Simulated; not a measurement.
## Convergence test, MgRh

Computed with DFT PBEsol, scalar-relativistic, plane waves, PAW.

```xyz
2
Lattice="3.1126 -0.0234 -0.0113 -0.0234 3.1662 -0.0005 -0.0113 -0.0005 3.0662" Properties=species:S:1:pos:R:3 pbc="T T T"
Mg    0.0118   -0.0138   -0.0189
Rh    1.5847    1.6095    1.5349
```

```
Γ-centred k-mesh               : 10×10×10
occupation rule                : Gaussian smearing, 0.1 eV
spin treatment                 : unpolarised
valence charge of the PAW sets : Mg 10, Rh 17
```

The atoms stay fixed while the plane-wave cutoff is varied. ΔE is the energy extrapolated to zero smearing, less that of the reference run (600 eV). The cell was strained and its atoms displaced at random, so that forces don't vanish. Pressure is positive in compression and holds a correction for the finite cutoff (Pulay stress).

```csv
cutoff (eV),ΔE (meV/atom),P (GPa),largest change of a force component (eV/Å),plane waves at Γ
200,?,?,?,?
250,882,-3.79,0.016,255
300,?,?,?,?
350,7.40,-3.31,0.001,461
420,1.09,-3.38,0.000,603
600,0.00,-3.39,0.000,1007
```

(1) Fill in the withheld rows.

Results:

(1) The withheld rows:

```csv
cutoff (eV),ΔE (meV/atom),P (GPa),largest change of a force component (eV/Å),plane waves at Γ
200,5980,-2.58,0.012,189
300,101,-3.31,0.004,365
```

Timing: 6 timed runs behind this (PBEsol single point; inputs of 2 atoms) took 5 to 17 s of wall time each (median 7.5 s), on 2 threads (processor not recorded). The program was a development build.
